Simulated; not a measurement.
**Structure relaxation of ZrBrN**

These are results of DFT PBE, scalar-relativistic, plane waves, PAW, not measurements. Cutoff 420 eV, Γ-centred k mesh, Gaussian smearing, no spin polarisation in the final step.

The start is a database structure of ZrBrN, space group Pmmn (No. 59).

```
Zr Br N
1.0
     3.58100    0.00000    0.00000
     0.00000    4.11600    0.00000
     0.00000    0.00000    8.70100
Zr Br N
2 2 2
Direct
  0.00000 0.50000 0.09500
  0.50000 0.00000 0.90500
  0.50000 0.50000 0.35000
  0.00000 0.00000 0.65000
  0.50000 0.50000 0.96500
  0.00000 0.00000 0.03500
```

Steps on the 6×4×2 mesh (6 atoms). 5 of 5 steps are shown, and the free energy counts from the last. Trial steps that were taken back and renewals of the plane-wave basis can be among the rows.

```tsv
step	ΔF (meV/atom)	V (Å³/atom)	P (GPa)	largest force component (eV/Å)
1	40.3	21.37	2.86	1.919
2	18.4	22.37	0.63	1.201
3	3.0	22.71	0.15	0.147
4	2.2	22.89	0.04	0.031
5	0.0	22.89	0.16	0.031
```

Steps on the 8×8×4 mesh (6 atoms). 6 of 12 steps are shown, and the free energy counts from the last.

```csv
step,ΔF (meV/atom),V (Å³/atom),P (GPa),largest force component (eV/Å)
1,2.1,22.89,0.12,0.032
2,1.6,23.27,0.11,0.055
3,1.4,23.60,0.08,0.047
6,0.3,23.76,0.05,0.002
9,0.1,24.23,0.03,0.006
12,0.0,24.47,0.01,0.003
```

A final relaxation ran on a 8×8×4 mesh. The relaxed crystal, Pmmn (No. 59):

```cif
data_structure
_symmetry_space_group_name_H-M 'Pmmn:1'
_symmetry_Int_Tables_number 59
_cell_length_a 3.6259
_cell_length_b 4.1398
_cell_length_c 9.7795
_cell_angle_alpha 90.000
_cell_angle_beta 90.000
_cell_angle_gamma 90.000
_cell_volume 146.79
loop_
_atom_site_label
_atom_site_type_symbol
_atom_site_symmetry_multiplicity
_atom_site_Wyckoff_symbol
_atom_site_fract_x
_atom_site_fract_y
_atom_site_fract_z
_atom_site_occupancy
Zr1 Zr 2 b 0.00000 0.50000 0.08992 1
Br1 Br 2 a 0.50000 0.50000 0.30498 1
N1 N 2 a 0.50000 0.50000 0.97121 1
```

* Volume per atom: 24.5 Å³
* Density: 4.2 g/cm³
* Energy over the elements: -1.643 eV/atom
* Gap on the 8×8×4 mesh: 1.80 eV

Formation energies are uncorrected and refer to the elements' standard structures at the same level (N₂ as a molecule).

The final run used a 8×8×4 mesh on its 6-atom cell and 0.02 eV smearing. Weakly bound directions are ill-defined at this level, which has no dispersion term.

A structure relaxed within its symmetry needn't be a true minimum.

Cost: 4 runs of about 5.3 core-minutes in all, on Arm Neoverse V2 (shared hosts).